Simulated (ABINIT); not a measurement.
Runs of ABINIT 10.8.3 (patched build) on SbAs. The structure is trigonal, space group R3m (No. 160). The conventional cell has a = 4.065 Å, b = 4.065 Å, c = 11.150 Å, α = 90.00°, β = 90.00°, γ = 120.00°. Sb (site symmetry 3m) has 3 As at 2.73 Å as nearest neighbours. As (site symmetry 3m) is surrounded by 3 Sb at 2.73 Å. The cell is a database's computed one.

```tsv
potentials or basis	cutoff (eV)	fine-grid cutoff	pressure (GPa)	largest force (eV/Å)
PseudoDojo NC SR PBE v0.4.1 standard	1361	-	(a)	0.24
Unnamed-code PAW PBE default generated set, frozen core	490	979.61 eV	-0.4	0.18
JTH PAW PBE v2.0	517	1034.03 eV	-0.5	(b)
SG15 NC PBE v1.2	980	-	-0.6	0.20
unnamed-code NC r2SCAN	1469	-	-0.4	0.18
```

Alike in all rows: task band structure; level r2SCAN; no spin polarisation; cell as given; k mesh 5 × 5 × 5; smearing fermi-dirac 0.05 eV; the mesh is coarse, so values aren't converged.

Question: Fill in the values left out.

Answer: (a) -0.9; (b) 0.17.

Caveats: all runs use coarse meshes; the potentials were made for another functional, which shifts forces and pressure (some runs); the PAW data sets were made with another functional, which shifts forces and pressure a little (some runs); a meta-GGA on potentials with a model core is unreliable (some runs); the atomic spheres overlap (some runs).

The runs don't all hold the same shells in valence.

Timing: 5 timed runs behind this (r2SCAN band structure; inputs of 2 atoms) took 38 s to 18 min of wall time each (median 59 s), on 4 MPI ranks of Arm Neoverse V2. Launch command: `mpirun --bind-to none -np 4 abinit run.abi > log 2>&1`. The hosts were shared with other jobs.
